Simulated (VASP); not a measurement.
Crystal: GaSb.

```
Sb Ga
1.0
    -2.75343    2.75343    1.59071
     2.75343   -2.75343    1.59071
     2.75343    2.75343   -1.59071
Sb Ga
1 1
Direct
  0.00000 0.00000 0.00000
  0.75000 0.25000 0.50000
```

Measurements of this composition are mostly on another form, of space group No. 216.

```yaml
Program: VASP 6.6.1
Task: single point
Functional: PBE
Potentials_or_basis: VASP PAW PBE potentials, release 64 (Sb, Ga_d)
Cutoff: 520 eV
k_mesh: 10 × 10 × 10
Occupations: fermi-dirac, width 0.05 eV
Spin: no spin polarisation
```

On this cell: pressure 0.2 GPa; largest force under 0.003 eV/Å; band gap on the k mesh none (metal or under the smearing width).

The same run follows on a disturbed copy (atoms moved at random, drawn with an rms of 0.05 Å):

```xyz
2
Lattice="-2.7534 2.7534 1.5907 2.7534 -2.7534 1.5907 2.7534 2.7534 -1.5907" Properties=species:S:1:pos:R:3 pbc="T T T"
Sb    0.0110    0.0136   -0.0173
Ga   -0.0443    2.7415    0.8095
```

**Question.** What does the disturbed cell give?

**Answer.** The energy (extrapolated to zero smearing) moves by +3.3 meV/atom; pressure 0.3 GPa; largest force 0.208 eV/Å; band gap on the k mesh none (metal or under the smearing width).

Forces on the atoms (eV/Å):
```
Sb  -0.191 -0.078  0.028
Ga   0.191  0.078 -0.028
```

Stress tensor (GPa, compression positive):
```
 0.98 -0.02 -0.42
-0.02  0.21  0.19
-0.42  0.19 -0.42
```

Cost: of two timed runs behind this (PBE single point; inputs of 2 atoms), the shorter took 96 s of wall time and the longer 7.4 min, on one MPI rank of AMD EPYC 7R43 (Zen 3). Launch command: `mpirun -np 1 vasp_std > vasp.out`. The hosts were shared with other jobs.
